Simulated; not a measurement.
Runs of the program on C. It takes space group R-3m (No. 166, trigonal). The conventional cell has a = 2.466 Å, b = 2.466 Å, c = 24.848 Å, α = 90.00°, β = 90.00°, γ = 120.00°. C (site symmetry 3m) has 3 C at 1.42 Å as nearest neighbours. Around C (site symmetry 3m) lie 3 C at 1.42 Å. This isn't the form of C at room conditions, which is graphite.

```tsv
task	level	cutoff (eV)	basis error allowed	gap on the mesh (eV)	pressure (GPa)	V0 of scaled cells (Å³/atom)	B0 (GPa)
equation of state	LDA	-	0.002 eV/atom	-	-	10.62	236
band structure	r2SCAN	478	0.002 eV/atom	(b)	-3.2	-	-
single point	PBEsol	525	0.001 eV/atom	0.19	-2.1	-	-
band structure	PBEsol	479	0.002 eV/atom	0.19	-2.1	-	-
equation of state	PBEsol	-	0.002 eV/atom	-	-	10.81	(a)
```

Alike in all rows: potentials or basis all-electron LAPW, scalar-relativistic; no spin polarisation; cell as given; k mesh 12 × 12 × 12; smearing fermi-dirac 0.05 eV.

Fill in the values left out.

(a) 228; (b) 0.20.

Caveats: the cell was scaled at fixed shape and fractional positions, which overstates the stiffness of a crystal with free parameters, most of all of layers and chains (some runs); the mesh misses the band edges, which the band path finds closer together (some runs).

Not every run made on this cell is shown here.

Wall times with 4 atoms in the input: r2SCAN band structure, 33 s; PBEsol band structure, 34 s; PBEsol single point, 35 s; LDA equation of state, 2.6 min; PBEsol equation of state, 4.5 min. They ran on 2 threads of various Arm Neoverse and Intel Xeon processors. The times give a sense of scale, and aren't a controlled comparison. The hosts were shared, and the program was a development build.
